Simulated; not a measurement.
## Bands of CuI

```
CELL_PARAMETERS angstrom
4.09020 0.00000 0.00000
0.00000 4.09020 0.00000
0.00000 0.00000 6.55146
ATOMIC_POSITIONS crystal
Cu 0.50000 0.50000 0.00000
Cu 0.00000 0.00000 0.00000
I 0.50000 0.00000 0.25697
I 0.00000 0.50000 0.74303
```

Atoms are numbered in the order listed.

Structure from Materials Project entry mp-22863 (possibly hypothetical), not relaxed further.

Spin–orbit coupling is left out, though it moves levels of the heavy atoms by tenths of an eV or more.

Method: DFT, r2SCAN, all-electron LAPW, scalar-relativistic.

Numerical set-up: a Γ-centred 6×6×4 k mesh, Fermi–Dirac smearing of 0.02 eV, basis error target 1 meV/atom, no spin polarisation.

Points in fractions of the reciprocal vectors of this cell: Γ (0, 0, 0), X (0, 0.5, 0), M (0.5, 0.5, 0), Z (0, 0, 0.5), R (0, 0.5, 0.5), A (0.5, 0.5, 0.5). The path joins them by straight lines in the order Γ–X–M–Γ–Z–R–A–Z–X; legs that retrace an earlier one aren't tabulated. Energies are in eV from the top of the valence band.

Problem. Is there a gap, and where are the band edges?

Solution. 2.09 eV, direct at Γ.

Problem. List the levels between -5 and 5 eV at the symmetry points.

Solution. 
Γ: -3.89, -3.69 (×2), -3.41 (×2), -2.61, -1.94, -1.79, -1.47, -1.34 (×2), -1.13, -0.78, 0.00 (×2), 2.09, 3.43, 3.68
X: -4.35 (×2), -3.49 (×2), -2.01 (×2), -1.97 (×2), -1.85 (×2), -1.06 (×2), -0.47 (×2), 4.06 (×2)
M: -3.90 (×2), -3.85 (×2), -2.34 (×2), -1.94 (×2), -1.65 (×2), -1.64 (×2), -1.04 (×2), 3.01 (×2), 3.12 (×2)
Z: -4.62, -3.81 (×2), -3.24 (×2), -2.61, -1.84, -1.78, -1.47, -1.32, -1.27 (×2), -1.13, -0.27 (×2), 3.63, 3.69, 3.91, 4.84
R: -3.82 (×2), -3.49 (×2), -2.01 (×2), -1.98 (×2), -1.86 (×2), -0.72 (×2), -0.45 (×2), 2.70 (×2)
A: -4.32 (×2), -3.89 (×2), -2.29 (×2), -2.01 (×2), -1.72 (×2), -1.64 (×2), -0.97 (×2), 4.34 (×2), 4.45 (×2)

Time and hardware: the run behind this (4 atoms in its input) took 41 s on one thread (processor not recorded). The program was a development build.
